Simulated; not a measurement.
Runs of the program on Cs2AgBiBr6. Symmetry: Fm-3m, No. 225, cubic system. The conventional cell has a = 11.232 Å, b = 11.232 Å, c = 11.232 Å, α = 90.00°, β = 90.00°, γ = 90.00°. Bi (site symmetry m-3m) is surrounded by 6 Br at 2.81 Å. Cs (site symmetry -43m) has 12 Br at 3.97 Å as nearest neighbours. Ag (site symmetry m-3m) is surrounded by 6 Br at 2.80 Å. Br (site symmetry 4mm) has 1 Ag at 2.80 Å and 1 Bi at 2.81 Å as nearest neighbours.

| task | level | cell | k mesh | cutoff (eV) | points for each segment of the path | gap on the mesh (eV) | pressure (GPa) | relaxed volume (Å³/atom) | largest force (eV/Å) |
| --- | --- | --- | --- | --- | --- | --- | --- | --- | --- |
| relaxation of cell and atoms | r2SCAN | relaxed | 4 × 4 × 4 | 500 | - | 1.67 | 0.0 | 36.46 | - |
| band structure | r2SCAN | as given | 4 × 4 × 4 | 500 | 10 | 1.67 | 1.0 | - | 0.24 |
| relaxation of cell and atoms | LDA | relaxed | 4 × 4 × 4 | 420 | - | 0.94 | 0.0 | 33.26 | 0.01 |
| band structure | PBEsol | as given | 4 × 4 × 4 | 420 | 10 | 1.17 | 0.0 | - | 0.30 |
| relaxation of cell and atoms | RPBE | relaxed | 3 × 3 × 3 | 420 | - | 2.07 | 0.0 | (a) | - |
| relaxation of cell and atoms | PBEsol | relaxed | 4 × 4 × 4 | 420 | - | 1.09 | 0.0 | (b) | - |

Alike in all rows: potentials or basis built-in PAW; no spin polarisation; smearing fermi-dirac 0.05 eV.

Fill in the values left out.

(a) 41.05; (b) 35.00.

Caveats: spin-orbit coupling is left out, which as a rule narrows the gap of such compounds by several tenths of an eV; the PAW data sets come from PBE, with cores solved anew for the run's functional, which leaves a small shift of forces and pressure; the plane-wave basis is chosen anew once the cell has moved, so the energies of steps on either side of that aren't comparable (some runs); the volume moved by over 15 % (some runs); odd divisions of the mesh miss points on the zone boundary, where band edges often lie, so the gap on the mesh can be too wide (some runs).

A k mesh can miss the band edges, and the runs leave out spin-orbit coupling on Ag, Bi, Br, Cs.

Runs at the PBE level aren't shown here.

Wall times with 10 atoms in the input: RPBE cell relaxation, 7.6 s; LDA cell relaxation, 17 s; PBEsol cell relaxation, 19 s; r2SCAN cell relaxation, 40 s; r2SCAN band structure, 44 s; PBEsol band structure, 50 s. They ran on 4 threads of various AMD EPYC and Intel Xeon processors. Launch command: `dft run input.yaml --threads 4 --pin off --max-ram 11264MiB --backend cpu --events-out ev --progress --plain --runs-dir out`. The times give a sense of scale, and aren't a controlled comparison. The hosts were shared with other jobs. The program was a development build.
